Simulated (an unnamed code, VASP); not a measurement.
Two plane-wave programs on NiO2

```
Ni O
1.0
     2.43665   -1.40682   -0.00038
     2.43665    1.40682   -0.00038
    -1.60732    0.00000    4.48146
Ni O
1 2
Direct
  0.00000 0.00000 0.00000
  0.73597 0.73597 0.21012
  0.26403 0.26403 0.78988
```

Alike in both runs: functional PBE; dispersion D3(BJ); k mesh 12 × 12 × 6; occupations gaussian, width 0.02 eV; no spin polarisation.

The unnamed code relaxed the structure, and its values are those at the end. VASP's run is a single point on that final structure, the one shown.

|  | VASP | unnamed code |
| --- | --- | --- |
| version | VASP 6.6.1 | unnamed code |
| potentials or method | VASP PAW PBE potentials, release 64 (Ni, O) | scalar-relativistic, plane waves, PAW |
| plane-wave cutoff (eV) | 520 | 420 |
| valence electrons in the cell | 22 | 30 |

```csv
,VASP,unnamed code,unnamed code less VASP
gap on the k mesh at the Fermi level (eV),0.92,0.94,+0.028
least direct gap on the mesh (eV),1.12,1.15,+0.030
pressure (GPa),0.7,0.0,-0.70
rms of the force components (eV/Å),0.033,0.001,-0.0316
```

The two sets of potentials don't hold the same shells in valence.

A k mesh can miss the band edges. Spin polarisation is off, so any magnetic state and its effect on volume and gap are missing.
